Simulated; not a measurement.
Ti2Co:

```
Co Ti
1.0
     0.00000    3.36500    3.36500
     3.36500    0.00000    3.36500
     3.36500    3.36500    0.00000
Co Ti
2 4
Direct
  0.75000 0.75000 0.75000
  0.50000 0.50000 0.50000
  0.12500 0.62500 0.12500
  0.12500 0.12500 0.62500
  0.62500 0.12500 0.12500
  0.12500 0.12500 0.12500
```

Base run:

| Item | Value |
| --- | --- |
| Program | unnamed code |
| Functional | PBEsol |
| Potentials or basis | built-in PAW |
| Cutoff | 420 eV (not typed: the program's choice for these potentials) |
| k mesh | 6 × 6 × 6 |
| Occupations | fermi-dirac, width 0.05 eV |
| Spin | collinear spin, ferromagnetic start |
| Starting moments | [1.0, 1.0, 0.5, 0.5, 0.5, 0.5] μB |
| Fixed moment | 4 μB |

Its results: pressure 19.3 GPa; site moments Co +1.15; Ti +0.36 μB.

Q: The run is repeated on the same cell with these changes: fixed moment from 4 μB to 10 μB; moments at the start from [1.0, 1.0, 0.5, 0.5, 0.5, 0.5] to [2.5, 2.5, 1.25, 1.25, 1.25, 1.25]. What comes out?

A: Pressure 32.6 GPa; site moments Co +1.98; Ti +1.06 μB.

Caveats: the total moment is fixed, so each spin has its own Fermi level; the PAW data sets come from PBE, with cores solved anew for the run's functional, which leaves a small shift of forces and pressure; the thresholds are loose for stress; the pressure on the cell as given is tens of GPa (some runs).

Of two timed runs behind this (PBEsol single point; inputs of 6 atoms), the shorter took 8.1 s of wall time and the longer 8.3 s, on 2 threads of Arm Neoverse V1. Launch command: `dft run input.yaml --threads 2 --pin off --max-ram 5632MiB --backend cpu --events-out ev --progress --plain --runs-dir out`. The hosts were shared, so the times are rough. The program was a development build.
